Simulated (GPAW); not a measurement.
A run of GPAW 26.7.0 is set up as follows.

run.py

```python
from ase.dft.bandgap import bandgap
from ase.io import read, write
from ase.units import GPa
from gpaw import GPAW, PW

atoms = read('YS.xyz')

calc = GPAW(mode=PW(600),
            xc='PBE',
            kpts={'size': (8, 8, 8), 'gamma': True},
            occupations={'name': 'fermi-dirac', 'width': 0.05},
            nbands=19,
            convergence={'density': 1e-05, 'energy': 1e-05},
            maxiter=150,
            txt='gpaw.txt')
atoms.calc = calc
energy = atoms.get_potential_energy()
forces = atoms.get_forces()
stress = atoms.get_stress()
calc.write('gs.gpw')
write('result.traj', atoms)
print(f'Energy: {energy:.6f} eV')
print('Forces (eV/A):')
print(forces.round(4))
print('Stress (GPa):', (stress / GPa).round(3))
print('Fermi level:', round(calc.get_fermi_level(), 4), 'eV')
print(f'Gap: {bandgap(calc)[0]:.4f} eV, direct: {bandgap(calc, direct=True)[0]:.4f} eV')
```

Contents of YS.xyz:

```xyz
2
Lattice="0.0000000000 2.7436500000 2.7436500000 2.7436500000 0.0000000000 2.7436500000 2.7436500000 2.7436500000 0.0000000000" Properties=species:S:1:pos:R:3 pbc="T T T"
Y      2.7195607530      2.7114450363      2.7404893152
S      0.0395469711     -0.0152766432      0.0007352982
```

Potentials or basis: GPAW PAW data sets (gpaw-data 1.2.1), pw.

Command:

```bash
$ OMP_NUM_THREADS=1 python run.py
```

(1) Estimate the pressure.

(2) Predict the largest force.

Results:

(1) 2.2 GPa.

(2) 0.493 eV/Å.

Run time: the PBE single point behind this (2 atoms in its input) took 2.4 min on one thread of Arm Neoverse V1. The host was shared with other jobs.
